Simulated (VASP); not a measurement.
# BaCd2P2 under changes of volume

One of the cells (26.487 Å³/atom); the others are scaled copies at fixed shape and fractional positions:

```
CELL_PARAMETERS angstrom
4.46659 0.00000 0.00000
-2.23329 3.86818 0.00000
0.00000 0.00000 7.66528
ATOMIC_POSITIONS crystal
Ba 0.00000 0.00000 0.00000
Cd 0.33333 0.66667 0.63031
Cd 0.66667 0.33333 0.36969
P 0.33333 0.66667 0.26843
P 0.66667 0.33333 0.73157
```

The cell comes from a database or a generator and needn't be the stable form of this composition.

| Item | Value |
| --- | --- |
| Program | VASP 6.6.1 |
| Functional | PBE |
| Potentials or basis | VASP PAW PBE potentials, release 64 (Ba_sv, Cd, P) |
| Cutoff | 520 eV |
| k mesh | 7 × 7 × 4 |
| Occupations | fermi-dirac, width 0.05 eV |
| Spin | no spin polarisation |

| volume (Å³/atom) | energy over the lowest point (meV/atom) | pressure (GPa) | gap on the mesh (eV) | largest force (eV/Å) |
| --- | --- | --- | --- | --- |
| 24.410 | 26.37 | 4.7 | 0.79 | 0.304 |
| 24.929 | 13.44 | 3.3 | 0.76 | 0.240 |
| 25.449 | 5.04 | 1.9 | 0.73 | 0.181 |
| 26.487 | 0.00 | -0.3 | 0.64 | 0.077 |
| 27.007 | ? | ? | ? | ? |
| 27.526 | 8.03 | -2.1 | 0.52 | 0.010 |

Problem. What does the run at 27.007 Å³/atom give?

Solution. Energy over the lowest point 2.55 meV/atom; pressure -1.3 GPa; gap on the mesh 0.58 eV; largest force 0.032 eV/Å.

Worked out: A Birch-Murnaghan fit of order 3 (a polynomial in V^(-2/3)) to the other rows has its minimum at 26.33 Å³/atom with B0 = V·E''(V) = 53 GPa and B' = 4.6 at fixed shape and positions, which overstates the stiffness. It gives 2.56 meV/atom at 27.007 Å³/atom, against the run's 2.55, and -dE/dV = -1.3 GPa, against -1.3. A parabola through the other rows of the gap, of slope -3.08 eV per unit of ln V there, gives 0.58 eV, against the run's 0.58.

Energies are extrapolated to zero smearing.

Caveats: spin-orbit coupling is left out, which moves the levels of the heavy elements; an odd mesh through Γ misses points on the zone boundary, where band edges often lie.

Cost: 6 timed runs behind this (PBE equation of state; inputs of 5 atoms) needed 64 to 87 s of wall time each (median 81 s), on one MPI rank of Intel Xeon Platinum 8559C (Emerald Rapids). Launch command: `mpirun -np 1 vasp_std > vasp.out`. The hosts were shared with other jobs.
